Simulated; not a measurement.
## AlHO2: do the settings matter for the field gradients?

This input was run with an electronic-structure code:

```yaml
crystal:
  lattice:
    - [9.32, 0.0, 0.0]
    - [0.0, 2.812, 0.0]
    - [0.0, 0.0, 4.315]
  atoms:
    - { symbol: Al, position: [0.8587338806, 0.25, 0.0486031631] }
    - { symbol: Al, position: [0.1412661194, 0.75, 0.9513968369] }
    - { symbol: Al, position: [0.6412661194, 0.75, 0.5486031631] }
    - { symbol: Al, position: [0.3587338806, 0.25, 0.4513968369] }
    - { symbol: H, position: [0.0950487395, 0.25, 0.423021618] }
    - { symbol: H, position: [0.9049512605, 0.75, 0.576978382] }
    - { symbol: H, position: [0.4049512605, 0.75, 0.923021618] }
    - { symbol: H, position: [0.5950487395, 0.25, 0.076978382] }
    - { symbol: O, position: [0.1958691914, 0.25, 0.6988219532] }
    - { symbol: O, position: [0.8041308086, 0.75, 0.3011780468] }
    - { symbol: O, position: [0.3041308086, 0.75, 0.1988219532] }
    - { symbol: O, position: [0.6958691914, 0.25, 0.8011780468] }
    - { symbol: O, position: [0.0548664739, 0.25, 0.201698905] }
    - { symbol: O, position: [0.9451335261, 0.75, 0.798301095] }
    - { symbol: O, position: [0.4451335261, 0.75, 0.701698905] }
    - { symbol: O, position: [0.5548664739, 0.25, 0.298301095] }
kpoints:
  mp_grid: { grid: [3, 7, 5] }
scf:
  occupations: { method: tetrahedron_uncorrected }
  convergence: { dr2_threshold: 1.0e-08 }
hamiltonian:
  xc: pbe
  pseudopotentials: { kind: paw }
output:
  forces: true
  stress: true
  populations: true
  efg:
    quadrupole_moments_barn: { Al: 0.1466, H: 0.00285783, O: -0.02558 }
    contact_densities: true
```

It converged. Of its output the block on the nuclei alone is shown, without the SCF iterations, energies, forces and stress (one atom of each set):

```
--- PAW observables at the nuclei: V_zz in 10²¹ V/m², potentials from the cell's mean, atoms counted from 1 ---
  atom   1  Al V_zz =    +0.610617   η = 0.7407   by run symmetry: allowed   C_q = +2.1645 MHz
            electrostatic potential = -1230.207336 V   contact ρ = 10078.470625 e/Å³
  atom   5  H  V_zz =    +2.052071   η = 0.0240   by run symmetry: allowed   C_q = +0.1418 MHz
            electrostatic potential = -40.921908 V   contact ρ = 2.609684 e/Å³
  atom   9  O  V_zz =    -2.339643   η = 0.6640   by run symmetry: allowed   C_q = +1.4471 MHz
            electrostatic potential = -624.189724 V   contact ρ = 2154.328258 e/Å³
  atom  13  O  V_zz =    +7.205203   η = 0.1115   by run symmetry: allowed   C_q = -4.4566 MHz
            electrostatic potential = -623.293584 V   contact ρ = 2154.044916 e/Å³
```

(1) Can these gradients be trusted, and how do they compare with a run on standard settings?

Results:

(1) They agree with the standard run. Against the standard input the change is `scf.occupations.width`: 0.02 → not typed; `scf.occupations.method`: fermi_dirac → tetrahedron_uncorrected; `scf.convergence.dr2_threshold`: not typed → 1e-08. A site carries the number of its first atom; V_zz in 10²¹ V/m².

```tsv
site	atom	V_zz standard	η standard	V_zz here	η here
Al	1	0.61	0.74	0.61	0.74
H	5	2.05	0.02	2.05	0.02
O9	9	-2.34	0.66	-2.34	0.66
O13	13	7.21	0.11	7.21	0.11
```

All printed values agree. The gap of 6.4 eV is far wider than the smearing, so the levels stay full or empty whatever the smearing's form; with a small gap this would fail. New warnings: band table not solved further.

On the reference run: At this cell the PBE pressure is 12 GPa, so with PBE the cell would grow if it were relaxed. The entry's cell may itself be off. The entry's hydrogen positions were far off; the other atoms hardly move on relaxation.

Of two timed runs behind this (inputs of 16 atoms), the shorter took 5.8 s of wall time and the longer 29 s, on one thread of Intel Xeon 6975P-C (Granite Rapids). Launch command: `dft run input.yaml --threads 1 --pin off --max-ram 2560MiB --backend cpu --events-out ev --progress --plain --runs-dir out`. The hosts were shared with other jobs. The program was a development build.
